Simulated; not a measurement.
## Ge$_{2}$Pt: do energies and stresses tell the same story?

All numbers below come from an electronic-structure code, DFT PBEsol, scalar-relativistic, plane waves, PAW.

Cutoff 420 eV; k points 6×6×12 on the computed 6-atom cell (Γ-centred); Gaussian smearing, width 0.10 eV; no spin polarisation.

Relaxed cell: Pnnm, a = 5.775 Å, b = 6.209 Å, c = 2.919 Å, α = 90.00°, β = 90.00°, γ = 90.00°, 6 atoms in the primitive cell. Whether it is the stable form of this composition wasn't checked.

Energies at zero smearing and pressures from the stress tensor, at volumes with shape and atoms relaxed:
```json
{"V (Å³/atom)": "16.401", "E − E(first) (meV/atom)": "0.00", "P (GPa)": "9.15"}
{"V (Å³/atom)": "16.924", "E − E(first) (meV/atom)": "-21.26", "P (GPa)": "4.08"}
{"V (Å³/atom)": "17.447", "E − E(first) (meV/atom)": "-27.66", "P (GPa)": "0.00"}
{"V (Å³/atom)": "17.971", "E − E(first) (meV/atom)": "-22.11", "P (GPa)": "-3.31"}
{"V (Å³/atom)": "18.494", "E − E(first) (meV/atom)": "-7.15", "P (GPa)": "-5.73"}
```

Check P = −dE/dV between neighbouring volumes, and get the bulk modulus from the pressures alone.

With 1 eV/Å³ = 160.2 GPa:
| middle V (Å³/atom) | −ΔE/ΔV (GPa) | mean P (GPa) |
| --- | --- | --- |
| 16.662 | 6.506 | 6.617 |
| 17.186 | 1.962 | 2.040 |
| 17.709 | -1.699 | -1.655 |
| 18.233 | -4.580 | -4.518 |

The two differ by 0.11 GPa at most. The mean of two end pressures misses the average over a step by about ΔV² P″/12, up to 0.10 GPa here; with that taken off 0.03 GPa remains, from the smearing term (the stress is the derivative of the free energy), the finite cutoff, the mesh or the relaxation's tolerance. Around V = 17.447 Å³/atom, the two neighbours give B = −V ΔP/ΔV = 17.447 × 7.39 / 1.047 = 123.2 GPa, against B0 = 121.0 GPa from the Birch–Murnaghan fit of the energies.

Spin–orbit coupling is left out, which can shift energies with elements as heavy as these.

Cost: 6 runs of about 17 core-minutes in all, on Arm Neoverse V2 (shared hosts).